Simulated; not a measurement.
## HfSiO4: Ga on a Hf site

Computed with a plane-wave PAW code (scalar-relativistic, PAW set soft_2): PBEsol, collinear spin where a state has unpaired electrons to hold, 420 eV cutoff, k-mesh 2×2×2.

The relaxed host crystal (Kohn–Sham gap 5.37 eV over the whole zone):

```yaml
crystal:
  lattice:
    - [-3.29101, 3.29101, 2.98307]
    - [3.29101, -3.29101, 2.98307]
    - [3.29101, 3.29101, -2.98307]
  atoms:
    - { symbol: Hf, position: [0.00000, 0.00000, 0.00000] }
    - { symbol: Hf, position: [0.75000, 0.25000, 0.50000] }
    - { symbol: Si, position: [0.25000, 0.75000, 0.50000] }
    - { symbol: Si, position: [0.50000, 0.50000, 0.00000] }
    - { symbol: O, position: [0.13333, 0.31813, 0.81521] }
    - { symbol: O, position: [0.06813, 0.75292, 0.68479] }
    - { symbol: O, position: [0.06813, 0.38333, 0.31521] }
    - { symbol: O, position: [0.50292, 0.31813, 0.18479] }
    - { symbol: O, position: [0.68187, 0.49708, 0.81521] }
    - { symbol: O, position: [0.61667, 0.93187, 0.68479] }
    - { symbol: O, position: [0.24708, 0.93187, 0.31521] }
    - { symbol: O, position: [0.68187, 0.86667, 0.18479] }
```

Supercell of 36 atoms, rows of the matrix [[-1,0,-1],[0,-1,-1],[-1,-1,1]] times the cell vectors; Ga on a Hf site at (0.000, 0.000, 0.000) in fractions of the cell above. Atoms are relaxed at the host's cell; charged cells sit in a uniform background. The cell loses 1 of its 6 Hf, so this is a heavily doped crystal.

Distances from the Ga atom (Å), by shell of the perfect crystal:

| shell | perfect crystal | charge 0 | charge -1 |
| --- | --- | --- | --- |
| 4 O | 2.11 | 2.09 | 2.09 |
| 4 O | 2.25 | 2.30 | 2.30 |
| 2 Si | 2.98 | 2.97 | 2.96 |

```json
{"charge": "0", "moment of the cell (μB)": "0.25", "moment on Ga (μB)": "0.00", "gap of the cell on the mesh (eV)": "0.00", "carriers": "in a band of the host or near its edge"}
{"charge": "-1", "moment of the cell (μB)": "0.00", "moment on Ga (μB)": "0.00", "gap of the cell on the mesh (eV)": "3.67", "carriers": "none in the bands"}
```

On this mesh the host's own supercell has a gap of 5.38 eV.

At charge 0 a carrier lies in a band of the host or at its edge (levels aligned by the semicore states), so it isn't shown to be bound to the defect (semilocal functionals spread carriers too far and can miss a bound one), and no level is taken from that state.

No formation energy is given, since the neutral cell holds a carrier in a band.

Caveats: semilocal functionals make gaps too small, which shifts levels too; small supercell, so energies and levels can be off by tenths of an eV; the atoms kept the symmetry of the start, so a distorted state could lie lower.

Ga on the Hf site acts by valence as a single acceptor: Ga(III) brings one electron fewer than Hf(IV), and the added electron in the -1 state fills the resulting hole. In the neutral cell that hole probably sits in O 2p states at the valence-band top. The fractional moment of 0.25 μB, with none on Ga, fits a partly polarised band rather than a localised spin or Ga(IV), and the nearly identical Ga–O distances in both charge states agree.

The four nearer oxygens move in slightly and the four farther ones move out to 2.30 Å. This suits a cation too small for the Hf site, whose oxygens are also held by stiff SiO4 units.

Filling the hole opens a gap of only 3.67 eV, against 5.38 eV in the host. This suggests an empty Ga 4s–O 2p antibonding state below the Hf 5d conduction band, though the gap alone doesn't identify its character. Whether Ga prefers this site to the Si site, where it would also be an acceptor, remains open.

Cost: 6 of the runs behind this took 4.4 s to 1.7 min of wall time each (median 20 s), on 8 threads of Arm Neoverse V1. Of these: PBEsol single point (36 atoms), 4.4 s; PBEsol cell relaxation (12 atoms), 23 s; PBEsol relaxation (2 runs, 36 atoms), 16 to 59 s each; PBEsol phonon run, 1.7 min. Launch command: `dft run input.yaml --threads 8 --pin off --max-ram 16384MiB --backend cpu --events-out ev --progress --plain --runs-dir out`. This isn't a like-for-like benchmark. The machines were shared, and the program was a development build.
